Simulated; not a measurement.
Crystal: FePbO3.

```xyz
5
Lattice="3.9475 0.0000 0.0000 0.0000 3.9475 0.0000 0.0000 0.0000 3.9475" Properties=species:S:1:pos:R:3 pbc="T T T"
Pb    0.0000    0.0000    0.0000
Fe    1.9738    1.9738    1.9738
O     0.0000    1.9738    1.9738
O     1.9738    0.0000    1.9738
O     1.9738    1.9738    0.0000
```

Measurements of this composition are mostly on another form, of space group No. 63.

```yaml
Program: an electronic-structure code
Task: relaxation of cell and atoms
Functional: LDA
Potentials_or_basis: built-in PAW
Cutoff: "420 eV (not typed: the program's choice for these potentials)"
k_mesh: 7 × 7 × 7
Occupations: fermi-dirac, width 0.05 eV
Spin: collinear spin, ferromagnetic start
Starting_moments: "[0.0, 3.0, 0.0, 0.0, 0.0] μB"
```

At the start: volume 12.30 Å³/atom.

Q: Where does the relaxation end?

A: It ends after 8 steps and the volume is 10.68 Å³/atom (-13.2 %); space group Pm-3m (No. 221, to 0.05 Å); moment 3.02 μB per cell.

The path:
| step | energy change (eV) | largest force (eV/Å) | volume (Å³) |
| --- | --- | --- | --- |
| 1 | 0.0000 | 0.0000 | 61.51 |
| 2 | -0.5130 | 0.0000 | 55.58 |
| 3 | -0.5635 | 0.0000 | 52.69 |
| 4 | -0.5672 | 0.0000 | 53.65 |
| 5 | -0.5677 | 0.0000 | 53.58 |
| 6 | -0.5438 | 0.0000 | 53.58 |
| 7 | -0.5455 | 0.0000 | 53.38 |
| 8 | -0.5444 | 0.0000 | 53.38 |

Final structure:
```
Pb Fe O
1.0
     3.76531    0.00000    0.00000
     0.00000    3.76531    0.00000
     0.00000    0.00000    3.76531
Pb Fe O
1 1 3
Direct
  0.00000 0.00000 0.00000
  0.50000 0.50000 0.50000
  0.00000 0.50000 0.50000
  0.50000 0.00000 0.50000
  0.50000 0.50000 0.00000
```

Caveat: the plane-wave basis is chosen anew once the cell has moved, so the energies of steps on either side of that aren't comparable; the pressure holds a Pulay correction of +1.0 GPa for the finite cutoff; a cell with one magnetic atom can't hold antiferromagnetic order, which such compounds often take; the PAW data sets come from PBE, with cores solved anew for the run's functional, which leaves a small shift of forces and pressure.

The LDA cell relaxation behind this (5 atoms in its input) took 34 s of wall time on 2 threads of Arm Neoverse V1, with a peak memory of 0.38 GiB. Launch command: `dft run input.yaml --threads 2 --pin off --max-ram 5632MiB --backend cpu --events-out ev --progress --plain --runs-dir out`. The host was shared with other jobs. The program was a development build.
